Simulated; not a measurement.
Input file:

```yaml
crystal:
  lattice:
    - [3.3030171619, 0.0, 0.0]
    - [0.0, 3.3030171619, 0.0]
    - [0.0, 0.0, 3.3033235979]
  atoms:
    - { symbol: Mn, position: [0.5, 0.5, 0.5], spin: 4.04 }
    - { symbol: Hg, position: [0.0, 0.0, 0.0] }
basis:
  ecutwfc: 420
kpoints:
  mp_grid: { grid: [12, 12, 12] }
hamiltonian:
  xc: pbesol
scf:
  occupations: { method: gaussian, width: 0.1 }
output:
  forces: true
  stress: true
  eigenvalues: true
  populations: true
magnetization:
  spin_polarized: true
relax:
  adjacent_minimum: "off"
  f_tol: 0.01
  max_steps: 30
  cell: { stress_tol: 0.1, fix: [volume] }
```

Run as
```bash
dft run input.yaml --threads 1 --pin off --max-ram 2560MiB --backend cpu --events-out ev --progress --plain --runs-dir out
```

Method: DFT PBEsol, scalar-relativistic, plane waves, PAW.

Abridged output (final results; tables in files aren't shown):

```
SCF 2 converged in 4 iterations: F = -17536.042310 eV  dr2 = 4.04e-11
SCF converged after 4 iterations
Magnetization: 3.9013 μB (19.4506 up, 15.5494 down)
Absolute magnetization: 4.1316 μB (∫|ρ↑−ρ↓|, with the PAW one-centre terms)
Spin contamination: 0.1343 ħ² per cell (⟨S²⟩ above its minimum at these occupations)
Per-site moments (μB) at R_I (Å): [(3.85521613, 1.17999140), (-0.02225899, 1.17999140)]
Free energy (F): -17536.042310 eV
Harris-Foulkes:  -17536.042310 eV  (|F-HF|=3.64e-11)
Internal energy: -17536.033920 eV  (E = F + TS)
E sigma→0 (E₀):  -17536.038115 eV
Entropy (-TS):   -0.008390 eV (-4.195 meV/atom)
Fermi energy:    16.287132 eV
--- Per-component energies (eV) ---
  E_band       = -592.803744
  E_kinetic    = 904.535504
  E_local      = -4223.608537  (includes V_loc(G=0)·N_el)
  E_nonlocal   = 325.421295
  E_hartree    = 1776.465911
  E_xc         = -330.411587
  E_vxc        = -404.941755  (∫ρ·V_xc dr)
  E_paw        = -11074.852688  (= ΣΔE_a)
  E_vpaw       = -747.142544  (= ΣTr[D̂ρ^β])
  E_aug_tail   = 0.000878  (compensation charges beyond the density's cutoff)
  E_ewald      = -4914.082999
  E_core_change = 0.498302  (= ΣΔE_core)
  E_smearing   = -0.008390  (= −TS)
--- Forces (eV/Å), atoms counted from 1 ---
  atom   1  Mn     0.00000000     0.00000000     0.00000000
  atom   2  Hg     0.00000000     0.00000000     0.00000000
--- Stress (GPa, compression-positive) ---
       -4.103800       0.000000       0.000000
        0.000000      -4.103800       0.000000
        0.000000       0.000000      -4.105998
  P = ⅓ Tr σ = -4.1045 GPa (-41.045 kbar)
--- Band table (eV; the first three rows and the last of 392) ---
  k-point 0 ↑: bands = ["-99.2627", "-64.7913", "-47.6228", "-47.6227", "-47.6227", "-33.6614", "-33.6613", "-33.6613", "6.5081", "8.0067", "8.0068", "9.1917", "9.1917", "9.1920", "13.3929", "13.3930", "14.2776", "14.2776", "14.2776", "21.0780", "21.0806", "21.0806", "24.9839", "27.4824"]
  k-point 1 ↑: bands = ["-99.2627", "-64.7913", "-47.6236", "-47.6227", "-47.6227", "-33.6626", "-33.6613", "-33.6613", "6.6178", "8.0260", "8.0590", "9.1692", "9.1692", "9.2023", "13.3683", "13.4063", "14.2157", "14.2157", "14.2626", "20.2033", "21.2943", "21.2943", "25.4676", "27.4817"]
  k-point 2 ↑: bands = ["-99.2626", "-64.7911", "-47.6260", "-47.6225", "-47.6225", "-33.6659", "-33.6611", "-33.6611", "6.9295", "8.0797", "8.2213", "9.1082", "9.1082", "9.2307", "13.3001", "13.4295", "14.0587", "14.0587", "14.2213", "18.5524", "21.9011", "21.9011", "25.8952", "27.4756"]
  k-point 195 ↓: bands = ["-99.2335", "-60.7244", "-47.6024", "-47.6024", "-47.6024", "-29.6830", "-29.6830", "-29.6830", "8.2351", "8.2353", "8.2353", "9.8544", "9.8546", "14.6770", "14.6770", "14.6770", "16.6645", "18.2212", "18.2214", "21.8911", "21.8911", "21.8916", "21.9417", "21.9417"]
--- Relaxed structure (1 steps of the walk, 1 accepted, 1 SCFs on fresh bases) ---
  F+E_penalty+E_count = -17536.04230999 eV   max|allowed force component| = 3.155e-29 eV/Å   (the final SCF, on the basis selected at the relaxed cell)
  cell:  # Å, volume = 36.0390 Å³
    - [3.3030171619, 0.0, 0.0]
    - [0.0, 3.3030171619, 0.0]
    - [0.0, 0.0, 3.3033235979]
  atoms:
    - { symbol: Mn, position: [0.5, 0.5, 0.49999999] }
    - { symbol: Hg, position: [0.0, 0.0, 0.0] }
--- Löwdin populations: 2 sites ---
  site symbol q [e]    m [muB]
     0     Mn     14.8375     4.0142
     1     Hg     19.3484     0.0165
  spilling = 0.023259 (of n_electrons = 35.000000)
```

The relaxation met its thresholds.

Time: 35 s on 1 thread of Arm Neoverse V2, on a shared host, peak memory 0.53 GiB.

Spin-orbit coupling is left out, which matters for the bands of heavy elements. Only parallel moments were tried here.